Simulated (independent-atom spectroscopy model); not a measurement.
Microprobe k-ratios of Li₇Sn₂

Material: Li₇Sn₂, density 3.007 g/cm³ (from a DFT-relaxed cell). k-ratios are calculated against notional pure-element standards by Monte Carlo with 8000 tracks; absorption is included, secondary fluorescence is not, and H to Be give no line.

Beam 20 keV at normal incidence, take-off angle 40°.

```
 line  mass share (%)  k-ratio  k / mass fraction  escaping fraction  mean depth (nm)
Sn Lα            83.0    0.796               0.96               0.87              870
```

Run: 0.56 s of CPU time on 1 thread of Intel(R) Xeon(R) Processor @ 2.60GHz (shared host), peak memory 0.87 GiB. The time includes the standards where they had not yet been cached.
